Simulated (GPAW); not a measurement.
The system is YCu.

```xyz
2
Lattice="3.4581 0.0000 0.0000 0.0000 3.4581 0.0000 0.0000 0.0000 3.4581" Properties=species:S:1:pos:R:3 pbc="T T T"
Y     0.0000    0.0000    0.0000
Cu    1.7291    1.7291    1.7291
```

The cell comes from a database or a generator and needn't be the stable form of this composition.

```yaml
Program: GPAW 26.7.0
Task: relaxation of cell and atoms
Functional: PBE
Dispersion: D3(BJ)
Potentials_or_basis: GPAW PAW data sets (gpaw-data 1.2.1)
Cutoff: 600 eV
Basis: pw
k_mesh: 8 × 8 × 8
Occupations: methfessel-paxton, width 0.1 eV
Spin: no spin polarisation
```

At the start: pressure -2.0 GPa; volume 20.68 Å³/atom.

Task: How do energy, volume and symmetry change on relaxing?

Result: Over 12 steps the energy falls by 3.5 meV/atom and the volume is 20.08 Å³/atom (-2.9 %); space group Pm-3m (No. 221, to 0.05 Å).

Step by step:
```tsv
step	energy change (eV)	largest force (eV/Å)	pressure (GPa)	volume (Å³)
1	0.0000	0.0000	-2.04	41.35
2	-0.0018	0.0000	-1.77	41.19
3	-0.0045	0.0000	-1.26	40.89
4	-0.0066	0.0000	-0.56	40.49
5	-0.0068	0.0000	0.25	40.05
6	-0.0068	0.0000	0.24	40.06
7	-0.0068	0.0000	0.22	40.07
8	-0.0069	0.0000	0.20	40.08
9	-0.0069	0.0000	0.17	40.10
10	-0.0069	0.0000	0.13	40.12
11	-0.0069	0.0000	0.09	40.14
12	-0.0070	0.0000	0.04	40.16
```

Final structure:
```
CELL_PARAMETERS angstrom
3.42464 0.00000 0.00000
0.00000 3.42464 0.00000
0.00000 0.00000 3.42464
ATOMIC_POSITIONS crystal
Y 0.00000 0.00000 0.00000
Cu 0.50000 0.50000 0.50000
```

Caveat: with these Cu and Au data sets, volumes or pressures lay over 1.5 % or 2 GPa off other programs in two to four cells of ten; the real-space grid changes only in steps as the cell moves; this smearing can pin the Fermi level at a band edge; pairwise dispersion overbinds metals, which lowers pressure and volume.

Time and hardware: the PBE+D3(BJ) cell relaxation behind this (2 atoms in its input) took 2.5 min on one thread of Intel Xeon at 2.7 GHz. The host was shared, so the time is rough.
